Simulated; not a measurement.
ZrSnTe:

```
Te Sn Zr
1.0
     4.09708    0.00000    0.00000
     0.00000    4.09708    0.00000
     0.00000    0.00000    8.78584
Te Sn Zr
2 2 2
Direct
  0.00000 0.50000 0.38059
  0.50000 0.00000 0.61941
  0.50000 0.50000 0.00000
  0.00000 0.00000 0.00000
  0.00000 0.50000 0.73643
  0.50000 0.00000 0.26357
```

The cell comes from a database or a generator and needn't be the stable form of this composition.

Base run:

```yaml
Program: an electronic-structure code
Functional: PBEsol
Potentials_or_basis: all-electron LAPW, scalar-relativistic
Cutoff: 218 eV (chosen from the basis error)
Basis_error_allowed: 0.002 eV/atom
k_mesh: 7 × 7 × 3
Occupations: fermi-dirac, width 0.05 eV
Spin: no spin polarisation
```

Its results: pressure -3.2 GPa; largest force 0.050 eV/Å.

Q: The run is repeated on the same cell with these changes: functional from PBEsol to r2SCAN. What comes out?

A: Pressure -0.1 GPa; largest force 0.032 eV/Å.

Wall-clock times with 6 atoms in the input: PBEsol band structure, 25 s; r2SCAN band structure, 29 s. They ran on 4 threads of Arm Neoverse V2. The times give a sense of scale, and aren't a controlled comparison. The hosts were shared, and the program was a development build.
